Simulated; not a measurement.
The system is TiSe2.

```
Se Ti
1.0
     3.53600    0.00000    0.00000
    -1.76800    3.06227    0.00000
     0.00000    0.00000    6.00400
Se Ti
2 1
Direct
  0.66667 0.33333 0.74480
  0.33333 0.66667 0.25520
  0.00000 0.00000 0.00000
```

```yaml
Program: an electronic-structure code
Task: relaxation of cell and atoms
Functional: RPBE
Potentials_or_basis: built-in PAW
Cutoff: "420 eV (not typed: the program's choice for these potentials)"
k_mesh: 9 × 9 × 5
Occupations: fermi-dirac, width 0.05 eV
Spin: no spin polarisation
```

At the start: volume 21.67 Å³/atom.

Problem. How do energy, volume and symmetry change on relaxing?

Solution. It ends after 17 steps and the volume is 30.71 Å³/atom (+41.7 %); space group P-3m1 (No. 164, to 0.05 Å).

Step by step:
```csv
step,energy change (eV),largest force (eV/Å),volume (Å³)
1,0.0000,0.1502,65.01
2,-0.0794,0.0784,71.49
3,-0.1159,0.0449,74.03
4,-0.1342,0.0577,76.82
5,-0.1366,0.0242,78.41
6,-0.1368,0.0024,78.23
7,-0.1492,0.0030,78.23
8,-0.1584,0.0007,80.57
9,-0.1662,0.0319,83.78
10,-0.1687,0.0039,86.51
11,-0.1687,0.0071,87.14
12,-0.1710,0.0067,87.14
13,-0.1718,0.0023,88.39
14,-0.1722,0.0439,91.25
15,-0.1723,0.0129,92.01
16,-0.1724,0.0011,92.12
17,-0.1727,0.0012,92.12
```

Final structure:
```cif
data_structure
_symmetry_space_group_name_H-M 'P 1'
_symmetry_Int_Tables_number 1
_cell_length_a 3.5862
_cell_length_b 3.5862
_cell_length_c 8.2713
_cell_angle_alpha 90.000
_cell_angle_beta 90.000
_cell_angle_gamma 120.000
_cell_volume 92.12
loop_
_atom_site_label
_atom_site_type_symbol
_atom_site_fract_x
_atom_site_fract_y
_atom_site_fract_z
_atom_site_occupancy
Se1 Se 0.66667 0.33333 0.81274 1
Se2 Se 0.33333 0.66667 0.18726 1
Ti1 Ti 0.00000 0.00000 0.00000 1
```

Caveat: the volume moved by over 15 %; the plane-wave basis is chosen anew once the cell has moved, so the energies of steps on either side of that aren't comparable; this functional lacks dispersion, which binds the layers, so the pressure and a relaxed spacing across them are unreliable, and here the layers came unbound; the PAW data sets come from PBE, with cores solved anew for the run's functional, which leaves a small shift of forces and pressure.

Cost: the RPBE cell relaxation behind this (3 atoms in its input) took 53 s on 2 threads of Arm Neoverse V2, with a peak memory of 0.44 GiB. Launch command: `dft run input.yaml --threads 2 --pin off --max-ram 5632MiB --backend cpu --events-out ev --progress --plain --runs-dir out`. The host was shared with other jobs. The program was a development build.
